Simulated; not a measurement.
**Straining Al2InN3**

All numbers below come from DFT PBEsol, scalar-relativistic, plane waves, PAW. (420 eV cutoff, 6×6×6 k-mesh, Gaussian smearing of 0.02 eV, no spin polarisation)

Reference structure (relaxed):

```yaml
crystal:
  lattice:
    - [4.87859, -2.80547, 0.00000]
    - [4.87859, 2.80547, 0.00000]
    - [0.00000, 0.00000, 5.20737]
  atoms:
    - { symbol: Al, position: [0.00796, 0.33500, 0.99166] }
    - { symbol: Al, position: [0.66500, 0.99204, 0.99166] }
    - { symbol: Al, position: [0.99204, 0.66500, 0.49166] }
    - { symbol: Al, position: [0.33500, 0.00796, 0.49166] }
    - { symbol: In, position: [0.32216, 0.67784, 0.98716] }
    - { symbol: In, position: [0.67784, 0.32216, 0.48716] }
    - { symbol: N, position: [0.03539, 0.33340, 0.35624] }
    - { symbol: N, position: [0.66660, 0.96461, 0.35624] }
    - { symbol: N, position: [0.96461, 0.66660, 0.85624] }
    - { symbol: N, position: [0.33340, 0.03539, 0.85624] }
    - { symbol: N, position: [0.29999, 0.70001, 0.40504] }
    - { symbol: N, position: [0.70001, 0.29999, 0.90504] }
```

Deformation: c alone is stretched, the rest of the cell is held and the atoms relax, all within the symmetry that the strain leaves. Energies are extrapolated to zero smearing. Gaps are Kohn–Sham gaps over the whole zone.

Give the structure at -4.0 %.

```yaml
crystal:
  lattice:
    - [4.87859, -2.80547, 0.00000]
    - [4.87859, 2.80547, 0.00000]
    - [0.00000, 0.00000, 4.99908]
  atoms:
    - { symbol: Al, position: [0.00792, 0.33506, 0.98872] }
    - { symbol: Al, position: [0.66494, 0.99208, 0.98872] }
    - { symbol: Al, position: [0.99208, 0.66494, 0.48872] }
    - { symbol: Al, position: [0.33506, 0.00792, 0.48872] }
    - { symbol: In, position: [0.32202, 0.67798, 0.97842] }
    - { symbol: In, position: [0.67798, 0.32202, 0.47842] }
    - { symbol: N, position: [0.03609, 0.33334, 0.36115] }
    - { symbol: N, position: [0.66666, 0.96391, 0.36115] }
    - { symbol: N, position: [0.96391, 0.66666, 0.86115] }
    - { symbol: N, position: [0.33334, 0.03609, 0.86115] }
    - { symbol: N, position: [0.29965, 0.70035, 0.40986] }
    - { symbol: N, position: [0.70035, 0.29965, 0.90986] }
```
Space group Cmc2_1 (36), 19.1 meV/atom over the relaxed crystal.

Cost: 5 runs of about 10 core-minutes in all, on Intel Xeon Platinum 8375C (Ice Lake) (shared hosts).